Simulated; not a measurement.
# CuO: the effect of target pressure

The system is CuO.

```
CELL_PARAMETERS angstrom
4.16094 0.00000 0.00000
0.00000 4.16094 0.00000
0.00000 0.00000 3.88764
ATOMIC_POSITIONS crystal
Cu 0.50000 0.00000 0.50000
Cu 0.00000 0.50000 0.50000
Cu 0.00000 0.00000 0.00000
O 0.00000 0.00000 0.50000
O 0.50000 0.00000 0.00000
O 0.00000 0.50000 0.00000
```

Measurements of this composition are mostly on another form, of space group No. 15.

Alike in all runs:

```yaml
Program: an electronic-structure code
Task: relaxation of cell and atoms
Functional: PBEsol
Potentials_or_basis: built-in PAW
Cutoff: "420 eV (not typed: the program's choice for these potentials)"
k_mesh: 7 × 7 × 7
Occupations: fermi-dirac, width 0.05 eV
Spin: no spin polarisation
```

Each run relaxes the cell or the atoms first.

```tsv
target pressure	relaxed volume (Å³/atom)
0 GPa	10.81
2 GPa	10.64
5 GPa	10.41
10 GPa	?
20 GPa	9.62
30 GPa	9.25
```

Q: What does the run with target pressure 10 GPa give?

A: Relaxed volume 10.10 Å³/atom.

Worked out: In Murnaghan's law V^(-B') rises as a straight line in P. The other rows fit best with B' = 5.6, V0 = 10.81 Å³/atom and B0 = 121 GPa, which gives 10.10 Å³/atom at 10 GPa, against the run's 10.10.

Caveats: the plane-wave basis is chosen anew once the cell has moved, so the energies of steps on either side of that aren't comparable; an odd number of electrons without spin polarisation forces a metal; a magnetic or distorted state may lie lower; the run has no spin polarisation; the PAW data sets come from PBE, with cores solved anew for the run's functional, which leaves a small shift of forces and pressure; the volume moved by over 15 % (some runs).

Cost: 6 timed runs behind this (PBEsol cell relaxation; inputs of 6 atoms) needed 17 to 21 s of wall time each (median 19 s), on 2 threads of Intel Xeon 6975P-C (Granite Rapids). Launch command: `dft run input.yaml --threads 2 --pin off --max-ram 5632MiB --backend cpu --events-out ev --progress --plain --runs-dir out`. The hosts were shared, and the program was a development build.
